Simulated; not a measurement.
**Si3N4, one structure, two calculations**

Cell: a COD entry, ions relaxed with PBE at fixed cell.

Space group P31c (No. 159); a = 7.7696, c = 5.6318 Å, γ = 120.00°.

```
site  Wyckoff  site symmetry       x       y       z
 Si1       6c              1  0.0823  0.5120  0.6910
 Si7       6c              1  0.2535  0.1675  0.4841
 N13       2a            3..  0.0000  0.0000  0.4851
 N15       2b            3..  0.3333  0.6667  0.6331
 N17       6c              1  0.6557  0.6101  0.4639
 N23       6c              1  0.3158  0.3186  0.7309
```

One atom of each set is listed.

First run. All values are calculated (DFT, PBE, plane waves and PAW, scalar-relativistic, 420 eV cutoff, Γ-centred 4×4×5 k-points, Fermi–Dirac smearing 0.02 eV), not measured.

| site | V_zz (10²¹ V/m²) | η |
| --- | --- | --- |
| Si1 | 1.54 | 1.00 |
| Si7 | 0.88 | 0.72 |
| N13 | -5.54 | 0.00 |
| N15 | -3.83 | 0.00 |
| N17 | -4.59 | 0.12 |
| N23 | -4.43 | 0.11 |

Second run. The same atoms and settings, except that the functional is r2SCAN and the cutoff is 500 eV.

Question: Given the first result, estimate the second.

Answer: 

```
site   V_zz     η  change of V_zz
 Si1   1.57  0.99           +0.03
 Si7   0.89  0.75           +0.01
 N13  -5.64  0.00           -0.10
 N15  -3.77  0.00           +0.06
 N17  -4.56  0.12           +0.03
 N23  -4.46  0.11           -0.03
```

The largest change of V_zz is on N13, from -5.54 to -5.64. In per cent, |V_zz| changes by +1 to +2 on Si, -2 to +2 on N (all sites that start above 0.5).

The database entry as given showed forces above 3 eV/Å or a pressure above 30 GPa, though relaxing it moves no atom far.

Cost: of two timed runs behind this (inputs of 28 atoms), the shorter needed 1.9 min of wall time and the longer 2.6 min, on one thread of Arm Neoverse V2. Launch command: `dft run input.yaml --threads 1 --pin off --max-ram 2560MiB --backend cpu --events-out ev --progress --plain --runs-dir out`. The hosts were shared, and the program was a development build.
